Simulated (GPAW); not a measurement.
# InAs (P6_3mc) in GPAW: further runs

One crystal, InAs, is run at these levels: PBE; tasks: single point.

Program: GPAW 26.7.0. These are calculated values, not measurements. Logs are shortened: lines on timing, memory, paths and dates and some standing lists are left out, and cuts for length are marked. The log counts tension as positive stress, the text compression.

### 1 The crystal as given

It takes space group P6_3mc (No. 186, hexagonal). The conventional cell has a = 4.311 Å, b = 4.311 Å, c = 7.089 Å, α = 90.00°, β = 90.00°, γ = 120.00°. In (site symmetry 3m) is surrounded by 4 As at 2.64 to 2.65 Å. Around As (site symmetry 3m) lie 4 In at 2.64 to 2.65 Å.

Measurements of this composition are mostly on another form, of space group No. 216.

### 2 Single point, PBE

Input file run.py:

```python
from ase.dft.bandgap import bandgap
from ase.io import read, write
from ase.units import GPa
from gpaw import GPAW, PW

atoms = read('POSCAR')

calc = GPAW(mode=PW(600),
            xc='PBE',
            kpts={'size': (7, 7, 4), 'gamma': True},
            occupations={'name': 'methfessel-paxton', 'order': 0, 'width': 0.013000000000000001},
            nbands=31,
            convergence={'density': 1e-05, 'energy': 1e-05},
            maxiter=150,
            txt='gpaw.txt')
atoms.calc = calc
energy = atoms.get_potential_energy()
forces = atoms.get_forces()
stress = atoms.get_stress()
calc.write('gs.gpw')
write('result.traj', atoms)
print(f'Energy: {energy:.6f} eV')
print('Forces (eV/A):')
print(forces.round(4))
print('Stress (GPa):', (stress / GPa).round(3))
print('Fermi level:', round(calc.get_fermi_level(), 4), 'eV')
print(f'Gap: {bandgap(calc)[0]:.4f} eV, direct: {bandgap(calc, direct=True)[0]:.4f} eV')
```

Input file POSCAR:

```
InAs
1.0
    4.3113997005      0.0000000000      0.0000000000
   -2.1556998503      3.7337816665      0.0000000000
    0.0000000000      0.0000000000      7.0887855800
In As
2 2
Direct
    0.3333333333      0.6666666667      0.0005881400
    0.6666666667      0.3333333333      0.5005881400
    0.3333333333      0.6666666667      0.3749118600
    0.6666666667      0.3333333333      0.8749118600
```

Potentials or basis: GPAW PAW data sets (gpaw-data 1.2.1), pw.

Launch:

```
OMP_NUM_THREADS=1 python run.py
```

gpaw.txt:

```text
__  _  _
 | _ |_)|_||  |
 |__||  | ||/\| - 26.7.0

Input parameters:
  mode=PW(ecut=600.0),
  convergence={'density': 1e-05, 'energy': 1e-05},
  kpts=MonkhorstPack(size=(7, 7, 4), gamma=True),
  maxiter=150,
  nbands=31,
  occupations=Occupations(name='methfessel-paxton', order=0, width=0.013000000000000001),
  xc=XC(name='PBE')

Diagonalizing LCAO Hamiltonian
Converting LCAO to pw mode

            As

        As  In

        In

Atoms  # Å, Bohr magnetons
|   | symbol |         x |        y |        z |    initial magnetic moments |
|---|--------|-----------|----------|----------|-----------------------------|
| 0 |     In | -0.000000 | 2.489188 | 0.004169 | ( 0.0000,  0.0000,  0.0000) |
| 1 |     In |  2.155700 | 1.244594 | 3.548562 | ( 0.0000,  0.0000,  0.0000) |
| 2 |     As | -0.000000 | 2.489188 | 2.657670 | ( 0.0000,  0.0000,  0.0000) |
| 3 |     As |  2.155700 | 1.244594 | 6.202063 | ( 0.0000,  0.0000,  0.0000) |

Unit cell  # Å
| periodic |         x |        y |        z |  lengths |     angles |
|----------|-----------|----------|----------|----------|------------|
|      yes |  4.311400 | 0.000000 | 0.000000 | 4.311400 |  90.000000 |
|      yes | -2.155700 | 3.733782 | 0.000000 | 4.311400 |  90.000000 |
|      yes |  0.000000 | 0.000000 | 7.088786 | 7.088786 | 120.000000 |

Number of symmetries: 6
Symmetry operations  # r_c * U_cc + t_c -> r_c
|   | kind |            matrix            |
|---|------|------------------------------|
| 0 |  σ   |  1, 1, 0,  0,-1, 0,  0, 0, 1 |
| 1 |  E   |  1, 0, 0,  0, 1, 0,  0, 0, 1 |
| 2 |  C3  |  0, 1, 0, -1,-1, 0,  0, 0, 1 |
| 3 |  σ   |  0,-1, 0, -1, 0, 0,  0, 0, 1 |
| 4 |  σ   | -1, 0, 0,  1, 1, 0,  0, 0, 1 |
| 5 |  C3  | -1,-1, 0,  1, 0, 0,  0, 0, 1 |

BZ-sampling:
  Number of BZ points: 196
  Number of IBZ points: 28

  Monkhorst-Pack size: [7, 7, 4]
  Monkhorst-Pack shift: [0.0, 0.0, 0.125]

K-points  # in reciprocal-cell coordinates
|     |                                coordinates |     weight |
|-----|--------------------------------------------|------------|
|   0 | (  0.00000000,   0.00000000,   0.00000000) | 0.00510204 |
|   1 | (  0.00000000,   0.00000000,   0.25000000) | 0.01020408 |
|   2 | (  0.00000000,   0.00000000,   0.50000000) | 0.00510204 |
|   3 | (  0.14285714,   0.00000000,  -0.25000000) | 0.03061224 |
|   4 | (  0.14285714,   0.00000000,   0.00000000) | 0.03061224 |
|   5 | (  0.14285714,   0.00000000,   0.25000000) | 0.03061224 |
|   6 | (  0.14285714,   0.00000000,   0.50000000) | 0.03061224 |
|   7 | (  0.28571429,  -0.14285714,   0.00000000) | 0.03061224 |
|   8 | (  0.28571429,  -0.14285714,   0.25000000) | 0.06122449 |
|   9 | (  0.28571429,  -0.14285714,   0.50000000) | 0.03061224 |
| ... |                                            |            |
|  27 | (  0.42857143,   0.42857143,   0.50000000) | 0.03061224 |

Plane wave coefficients: 3841
Cutoff: 600.0 eV

Spin-components: 1 (collinear spins)
Bands:           31
Projectors:      22
Spin-degeneracy: 2
Datatype:        complex128

Parallelization:
  kpt:    1
  domain: 1
  band:   1

Density:
  Valence electrons: 36.0
  Components: 1
  Grid points: [25 25 42]
  Charge: 0.0  # |e|

Potential:
  Grid points: [25 25 42]

species:
  In:
    name:    Indium
    Z:       49.0
    valence: 13
    core:    36
    charge:  0.0  # [|e|]
    compensation charges:
      type: gauss
      rc: 0.36  # [Å]
      lmax: 2
    cutoffs:
      filter: 2.09  # [Å]
      core: 2.48  # [Å]
    projectors
    | kind |    occ | energy [eV] | rcut [Å] |
    |------|--------|-------------|----------|
    |   5s |  2.000 |      -8.203 |    1.185 |
    |   5p |  1.000 |      -2.521 |    1.244 |
    |   4d | 10.000 |     -18.629 |    1.148 |
    |    s |        |      19.008 |    1.185 |
    |    p |        |      24.691 |    1.244 |
    |    d |        |       8.583 |    1.148 |

    Using partial waves for In as LCAO basis

  As:
    name:    Arsenic
    Z:       33.0
    valence: 5
    core:    28
    charge:  0.0  # [|e|]
    compensation charges:
      type: gauss
      rc: 0.33  # [Å]
      lmax: 2
    cutoffs:
      filter: 1.87  # [Å]
      core: 2.96  # [Å]
    projectors
    | kind |    occ | energy [eV] | rcut [Å] |
    |------|--------|-------------|----------|
    |   4s |  2.000 |     -14.487 |    1.058 |
    |   4p |  3.000 |      -5.196 |    1.058 |
    |    s |        |      12.725 |    1.058 |
    |    p |        |      22.016 |    1.058 |
    |    d |        |       0.000 |    1.058 |

    Using partial waves for As as LCAO basis

Reference energy: -442956.786521  # eV

eigensolver:
  PPCG
  Converge bands: occupied
  niter=2

density mixing:
  MSR1-Mixer
  Pratt-step length: 0.05
  Maximum mixing coefficient: 0.75
  Old densities: 10
  SVD Regularization: 0.005
  Good broyden scale: 1.0
  Trust region scale: 1.0
  Backstep threshold: 4.0
  History deletion threshold: 6.0
  Fourier metric: weight=20.0, sigma=0.015

occupation numbers:
  Methfessel-Paxton:
    width: 0.0130  # eV
    order: 0

poisson solver:
  ecut: 4800.0  # eV

xc functional:
  name: PBE with 2 nearest neighbor stencil

convergence criteria:
- Maximum integral of absolute [dens]ity change: 1e-05 electrons / valence electron
- Maximum [total energy] change in last 3 cyles: 1e-05 eV / valence electron
- Maximum integral of absolute [eigenst]ate change: 4e-08 eV^2 / valence electron
maximum number of iterations: 150

SCF iterations
|iter     | |      energy | eigst |  dens |
|---------|-|-------------|-------|-------|
|iter:   1| |  -16.265883 | -0.34 |       |
|iter:   2| |  -16.178681 | -2.29 | -1.17 |
|iter:   3| |  -15.847670 | -1.87 | -1.21 |
|iter:   4| |  -15.849021 | -3.22 | -1.77 |
|iter:   5| |  -15.849243 | -4.00 | -2.31 |
|iter:   6| |  -15.849322c| -5.40 | -3.06 |
|iter:   7| |  -15.849332c| -6.29 | -3.52 |
|iter:   8| |  -15.849329c| -6.95 | -3.96 |
|iter:   9| |  -15.849329c| -7.49c| -4.77 |
|iter:  10| |  -15.849329c| -8.13c| -5.35c|

Converged in 10 steps
Energy contributions relative to reference atoms: (reference = -442956.786521)

Energy contributions:
  Kinetic:          47.451197
  Coulomb:         -44.083930
  Zero:              0.276024
  External:          0.000000
  Xc:              -19.492583
  Entropy:          -0.000075
  Spinorbit:         0.000000
  ----------------------------
  Free energy:     -15.849367
  Extrapolated:    -15.849329

dipole moment: (-0.000012, -0.000005, -20.126854)  # |e|*Ang

Fermi level: 4.572
Eigenvalues  # (at kpt = [0.000, 0.000, 0.000])
| band index |      eig [eV] | occ [0-2] |
|------------|---------------|-----------|
|          0 |        -9.831 |     2.000 |
|        ... |               |           |
|         10 |        -7.143 |     2.000 |
|         11 |        -5.763 |     2.000 |
|         12 |        -1.091 |     2.000 |
|         13 |         3.559 |     2.000 |
|         14 |         3.559 |     2.000 |
|         15 |         4.233 |     2.000 |
[... 8 lines left out ...]
|         24 |         9.834 |     0.000 |
|         25 |        11.745 |     0.000 |
|        ... |               |           |
|         30 |        13.972 |     0.000 |

Gap: 0.000 eV
Transition (v -> c):
  (s=0, k=0, n=17, [0.00, 0.00, 0.00]) -> (s=0, k=0, n=18, [0.00, 0.00, 0.00])
No difference between direct/indirect transitions

Forces  # eV/Ang
|        x |        y |        z |
|----------|----------|----------|
| -0.00000 |  0.00000 |  0.01037 |  # In   0
|  0.00000 |  0.00000 |  0.01019 |  # In   1
| -0.00000 | -0.00000 | -0.01023 |  # As   2
|  0.00000 | -0.00000 | -0.01018 |  # As   3

Stress tensor  # eV/Ang^3
|         x |         y |         z |
|-----------|-----------|-----------|
| -0.010882 | -0.000000 |  0.000000 |
| -0.000000 | -0.010882 |  0.000000 |
|  0.000000 |  0.000000 | -0.010455 |

# Writing to gs.gpw (mode='')
```

Run time: 59 s. Hardware: 1 thread of Arm Neoverse V1, shared host; peak memory 0.24 GiB.

Results:

```
Free energy            : -15.8494 eV
Pressure               : 1.7 GPa
Largest force          : 0.010 eV/Å
Band gap on the k mesh : none (metal or under the smearing width)
```

Forces on the atoms (eV/Å):
```
In   0.000  0.000  0.010
In   0.000  0.000  0.010
As   0.000  0.000 -0.010
As   0.000  0.000 -0.010
```

Levels at points of the mesh, in eV from the Fermi level:
```
           k point  band 14  band 15  band 16  band 17  band 18  band 19  band 20  band 21  band 22  band 23
(0.00, 0.00, 0.00)    -1.01    -1.01    -0.34    -0.10     0.00     0.00     0.67     3.72     3.72     4.01
(0.00, 0.00, 0.50)    -3.72    -0.56    -0.56    -0.56    -0.56     1.21     1.21     4.37     4.37     4.37
```

Caveat: this crystal is a semiconductor, whose small gap the functional closes, so the metal is an error of the method.

### 3 Single point, PBE

Changes to run.py since step 2:

```diff
@@ -1,3 +1,4 @@
+from ase import Atoms
 from ase.dft.bandgap import bandgap
-from ase.io import read, write
+from ase.io import write
 from ase.units import GPa
@@ -5,3 +6,11 @@
 
-atoms = read('POSCAR')
+atoms = Atoms(['In', 'In', 'As', 'As'],
+              cell=[[4.3113997005, 0.0, 0.0],
+                    [-2.1556998503, 3.7337816665, 0.0],
+                    [0.0, 0.0, 7.08878558]],
+              scaled_positions=[[0.3333333333, 0.6666666667, 0.00058814],
+                                [0.6666666667, 0.3333333333, 0.50058814],
+                                [0.3333333333, 0.6666666667, 0.37491186],
+                                [0.6666666667, 0.3333333333, 0.87491186]],
+              pbc=True)
 
@@ -10,3 +19,3 @@
             kpts={'size': (7, 7, 4), 'gamma': True},
-            occupations={'name': 'methfessel-paxton', 'order': 0, 'width': 0.013000000000000001},
+            occupations={'name': 'methfessel-paxton', 'order': 0, 'width': 0.014},
             nbands=31,
```

Potentials or basis: GPAW PAW data sets (gpaw-data 1.2.1), pw.

Launch:

```
OMP_NUM_THREADS=1 python run.py
```

It took 57 s on 1 thread of Arm Neoverse V1, shared host; peak memory 0.24 GiB.

It converged, with:

```yaml
Free_energy: -15.8494 eV
Pressure: 1.7 GPa
Largest_force: 0.010 eV/Å
Band_gap_on_the_k_mesh: none (metal or under the smearing width)
```

Forces in eV/Å, atoms in the order of the input:
```
In   0.000  0.000  0.010
In   0.000  0.000  0.010
As   0.000  0.000 -0.010
As   0.000  0.000 -0.010
```

Levels at points of the mesh, in eV from the Fermi level:
| k point | band 14 | band 15 | band 16 | band 17 | band 18 | band 19 | band 20 | band 21 | band 22 | band 23 |
| --- | --- | --- | --- | --- | --- | --- | --- | --- | --- | --- |
| (0.00, 0.00, 0.00) | -1.01 | -1.01 | -0.34 | -0.10 | 0.00 | 0.00 | 0.67 | 3.72 | 3.72 | 4.01 |
| (0.00, 0.00, 0.50) | -3.72 | -0.56 | -0.56 | -0.56 | -0.56 | 1.21 | 1.21 | 4.37 | 4.37 | 4.37 |

Caveat: this crystal is a semiconductor, whose small gap the functional closes, so the metal is an error of the method.
